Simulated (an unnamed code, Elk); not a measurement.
Deep levels in LuN

```xyz
2
Lattice="0.0000 2.3830 2.3830 2.3830 0.0000 2.3830 2.3830 2.3830 0.0000" Properties=species:S:1:pos:R:3 pbc="T T T"
Lu    0.0000    0.0000    0.0000
N     2.3830    2.3830    2.3830
```

Atom numbers follow the list: Lu1, N2.

The cell is COD entry 9008670, as deposited and not checked against the literature; nothing was relaxed.

Level of theory: DFT, PBE, all-electron APW+lo, Dirac cores, scalar-relativistic bands in Elk 11.2.3 with local patches.

Settings: a Γ-centred 10×10×10 k mesh, Fermi–Dirac smearing of 0.0272 eV, R·Kmax = 8 on the mean sphere radius, lmax = 10, no spin polarisation; the unnamed code's LAPW agrees with Elk's plain run of this crystal in finding no gap (where the two part, Elk's levels and gaps are left out).

Levels are Kohn–Sham eigenvalues in eV below the Fermi level. Cores are solved by the Dirac equation on point nuclei, without Breit or QED terms; the bands are scalar-relativistic. These are initial-state values: measured binding energies are usually larger (except deep s levels of the heaviest atoms), while splittings and shifts carry over better.

Lu1 (sphere radius 2.52 bohr, 68.88 e inside): 1s 63159.0, 2s 10739.3, 2p1/2 10248.9, 2p3/2 9131.3, 3s 2429.0, 3p1/2 2212.3, 3p3/2 1973.88, 3d3/2 1606.60, 3d5/2 1554.56, 4s 478.55, 4p1/2 390.34, 4p3/2 336.10, 4d3/2 191.22, 4d5/2 181.32
N2 (sphere radius 1.62 bohr, 5.97 e inside): 1s 375.23

Shifts from these values (positive: deeper below the Fermi level) under changes of the run:

| change | Lu1 1s (eV) | Lu1 4d5/2 (eV) | N2 1s (eV) |
| --- | --- | --- | --- |
| volume scaled by 0.9405 | -0.28 | -0.25 | -0.16 |
| functional revPBE | +1.70 | +0.06 | +0.34 |
| volume scaled by 1.03 | +0.14 | +0.12 | +0.07 |
| functional AM05 | ? | ? | -2.69 |
| volume scaled by 0.97 | -0.14 | -0.12 | -0.08 |

**Question.** Fill in "Lu1 4d5/2 (eV)" for the row "functional AM05".

**Answer.** -0.33.

**Question.** What belongs in the row "functional AM05", column "Lu1 1s (eV)"?

**Answer.** -51.47.

Wall-clock with 2 atoms in the input: unnamed code, 16 s, on one thread of Arm Neoverse N1 (where recorded). Time covers all that its run computed. Some hosts were shared with other jobs. The unnamed code was a development build.
